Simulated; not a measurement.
# Property card for NiO2

The calculation used an electronic-structure code, DFT r2SCAN, scalar-relativistic, plane waves, PAW.

Cutoff 500 eV; k points 12×12×6 on the computed 3-atom cell (Γ-centred); Gaussian smearing, width 0.02 eV; no spin polarisation.

The structure is relaxed at this level of theory with its symmetry kept. Whether it is the stable form of this composition wasn't checked.

Symmetry: C2/m, No. 12, monoclinic system. Conventional cell: a = 4.809 Å, b = 2.777 Å, c = 4.879 Å, α = 90.00°, β = 109.03°, γ = 90.00°. Ni (site symmetry 2/m) has 6 O at 1.86 Å as nearest neighbours. O (site symmetry m) is surrounded by 3 Ni at 1.86 Å.

```json
{
 "Volume per atom": "10.26 Å³",
 "Formation energy from the elements' standard states (uncorrected)": "-0.885 eV/atom",
 "Generalised Kohn–Sham band gap": "1.44 eV, indirect from (0.094, 0.146, 0.432) to (0.000, 0.279, 0.221) (the valley at (-0.286, 0.000, 0.000) lies within 0.03 eV, so the order isn't resolved)",
 "Löwdin character of the top 1 eV of the valence band": "O 2p 60 %, Ni 3d 38 %",
 "Löwdin character of the lowest 1 eV of the conduction band": "O 2p 51 %, Ni 3d 45 %",
 "Electron masses at the edge by Cartesian direction of the standard setting (m_e; degenerate bands sorted by energy; no spin-orbit coupling)": "x: 0.96; y: 0.70; z: 1.4",
 "Hole masses at the edge by Cartesian direction of the standard setting (m_e; degenerate bands sorted by energy; no spin-orbit coupling)": "x: 1.6; y: 11; z: 7.6",
 "Bader charges (e)": "Ni (1 in the cell) 1.55, O (2 in the cell) -0.77"
}
```

Each cell of NiO2 holds layers, and where no dispersion correction was added their binding is poorly described.

A ferromagnetic start lost its moments in a first run, so spin was left out; other magnetic orders weren't tried.

Run times: 9 of the runs behind this took 8.1 to 50 s of wall time each (median 42 s), on one thread (processor not recorded). For example: r2SCAN cell relaxation, 37 s; r2SCAN single point, 42 s; r2SCAN fixed-volume relaxation (4 runs), 42 to 50 s each. The times give a sense of scale, and aren't a controlled comparison. The program was a development build.
